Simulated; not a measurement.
# Zr16BO32: the cost of one run

Program: an electronic-structure code. Level of theory: DFT PBE, scalar-relativistic, plane waves, PAW. These are calculated values, not measurements.

2 further runs of the same task are left out: 2 set aside as unsound or not needed.

### Step 1. Starting point

It takes space group P4_2/nmc (No. 137, tetragonal). Conventional cell: a = 3.621 Å, b = 3.621 Å, c = 5.282 Å, α = 90.00°, β = 90.00°, γ = 90.00°. Zr (site symmetry -4m2) is surrounded by 4 O at 2.08 Å. Around O (site symmetry 2mm) lie 2 Zr at 2.08 Å.

Coordinates:

```xyz
6
Lattice="3.6210 0.0000 0.0000 0.0000 3.6210 0.0000 0.0000 0.0000 5.2824" Properties=species:S:1:pos:R:3 pbc="T T T"
Zr    0.0000    0.0000    0.0000
Zr    1.8105    1.8105    2.6412
O     0.0000    1.8105    1.6227
O     0.0000    1.8105    4.2639
O     1.8105    0.0000    3.6597
O     1.8105    0.0000    1.0185
```

It goes back to an entry of the Materials Project, which need not be the stable form.

It is the result of an earlier relaxation at this level (volume 11.54 Å³/atom; gap on the mesh: 4.06 eV).

The perfect supercell (rows 0 -2 1; -2 0 -1; 2 0 -1 in vectors of this cell) comes from an earlier run at this level (48 atoms, E(σ→0) -85182.7795 eV, gap 4.22 eV on its own mesh).

### Step 2. Setting up the defect

The extra atom is put at (0.000, 0.750, 0.750) of the supercell, the middle of a void of radius 2.08 Å. The other atoms start on their ideal sites. Its neighbours are 4 O at 2.08 Å, 4 O at 2.43 Å.

### Step 3. Relaxation at the host's cell

Contents of input.yaml:

```yaml
crystal:
  lattice:
    - [0.0, -7.2420009861, 5.2824378565]
    - [-7.2420009861, 0.0, -5.2824378565]
    - [7.2420009861, 0.0, -5.2824378565]
  atoms:
    - { symbol: Zr, position: [0.0, 0.25, 0.75] }
    - { symbol: Zr, position: [0.5, 0.5, 0.0] }
    - { symbol: Zr, position: [0.0, 0.5, 0.5] }
    - { symbol: Zr, position: [0.0, 1.0, 1.0] }
    - { symbol: Zr, position: [0.5, 0.25, 0.25] }
    - { symbol: Zr, position: [0.5, 0.75, 0.75] }
    - { symbol: Zr, position: [0.0, 0.75, 0.25] }
    - { symbol: Zr, position: [0.5, 0.0, 0.5] }
    - { symbol: Zr, position: [0.25, 0.0, 0.75] }
    - { symbol: Zr, position: [0.75, 0.25, 0.0] }
    - { symbol: Zr, position: [0.25, 0.25, 0.5] }
    - { symbol: Zr, position: [0.25, 0.75, 0.0] }
    - { symbol: Zr, position: [0.75, 0.0, 0.25] }
    - { symbol: Zr, position: [0.75, 0.5, 0.75] }
    - { symbol: Zr, position: [0.25, 0.5, 0.25] }
    - { symbol: Zr, position: [0.75, 0.75, 0.5] }
    - { symbol: O, position: [0.25, 0.9714053074, 0.9714053074], spin: 0.111 }
    - { symbol: O, position: [0.75, 0.2214053074, 0.2214053074] }
    - { symbol: O, position: [0.25, 0.2214053074, 0.7214053074] }
    - { symbol: O, position: [0.25, 0.7214053074, 0.2214053074] }
    - { symbol: O, position: [0.75, 0.9714053074, 0.4714053074] }
    - { symbol: O, position: [0.75, 0.4714053074, 0.9714053074] }
    - { symbol: O, position: [0.25, 0.4714053074, 0.4714053074] }
    - { symbol: O, position: [0.75, 0.7214053074, 0.7214053074], spin: 0.111 }
    - { symbol: O, position: [0.25, 0.9714053074, 0.4714053074] }
    - { symbol: O, position: [0.75, 0.2214053074, 0.7214053074] }
    - { symbol: O, position: [0.25, 0.2214053074, 0.2214053074] }
    - { symbol: O, position: [0.25, 0.7214053074, 0.7214053074], spin: 0.111 }
    - { symbol: O, position: [0.75, 0.9714053074, 0.9714053074] }
    - { symbol: O, position: [0.75, 0.4714053074, 0.4714053074], spin: 0.111 }
    - { symbol: O, position: [0.25, 0.4714053074, 0.9714053074] }
    - { symbol: O, position: [0.75, 0.7214053074, 0.2214053074] }
    - { symbol: O, position: [0.0, 0.7785946926, 0.5285946926], spin: 0.111 }
    - { symbol: O, position: [0.5, 0.0285946926, 0.7785946926] }
    - { symbol: O, position: [0.0, 0.0285946926, 0.2785946926] }
    - { symbol: O, position: [0.0, 0.5285946926, 0.7785946926], spin: 0.111 }
    - { symbol: O, position: [0.5, 0.7785946926, 0.0285946926] }
    - { symbol: O, position: [0.5, 0.2785946926, 0.5285946926] }
    - { symbol: O, position: [0.0, 0.2785946926, 0.0285946926] }
    - { symbol: O, position: [0.5, 0.5285946926, 0.2785946926] }
    - { symbol: O, position: [0.5, 0.2785946926, 0.0285946926] }
    - { symbol: O, position: [1.0, 0.5285946926, 0.2785946926] }
    - { symbol: O, position: [0.5, 0.5285946926, 0.7785946926] }
    - { symbol: O, position: [0.5, 0.0285946926, 0.2785946926] }
    - { symbol: O, position: [1.0, 0.2785946926, 0.5285946926] }
    - { symbol: O, position: [1.0, 0.7785946926, 0.0285946926], spin: 0.111 }
    - { symbol: O, position: [0.5, 0.7785946926, 0.5285946926] }
    - { symbol: O, position: [1.0, 0.0285946926, 0.7785946926], spin: 0.111 }
    - { symbol: B, position: [0.0, 0.75, 0.75], spin: 0.111 }
  host:
    lattice:
      - [3.6210004931, 0.0, 0.0]
      - [0.0, 3.6210004931, 0.0]
      - [0.0, 0.0, 5.2824378565]
    atoms:
      - { symbol: Zr, position: [0.0, 0.0, 0.0] }
      - { symbol: Zr, position: [0.5, 0.5, 0.5] }
      - { symbol: O, position: [0.0, 0.5, 0.3071893852] }
      - { symbol: O, position: [0.0, 0.5, 0.8071893852] }
      - { symbol: O, position: [0.5, 0.0, 0.6928106148] }
      - { symbol: O, position: [0.5, 0.0, 0.1928106148] }
basis:
  ecutwfc: 420
  xc_grid: 2
kpoints:
  mp_grid: { grid: [2, 2, 2], shift: [0.5, 0.5, 0.5] }
hamiltonian:
  xc: pbe
scf:
  occupations: { method: gaussian, width: 0.01 }
output:
  forces: true
  stress: false
  eigenvalues: true
  populations: true
  charged_corrections: { defect_position: [0.0, 0.75, 0.75] }
  write_density: true
  write_potential: true
  elf: true
  volumetric_format: npy
magnetization:
  spin_polarized: true
relax:
  adjacent_minimum: "off"
  f_tol: 0.025
  max_steps: 45
```

Run with:

```bash
dft run input.yaml --threads 4 --pin off --max-ram 6144MiB --backend cpu --events-out ev --progress --plain --runs-dir out
```

Q: Estimate wall time and peak memory on 4 threads of Arm Neoverse V1, shared host.

About 8 min, with a peak of 2.9 GiB.
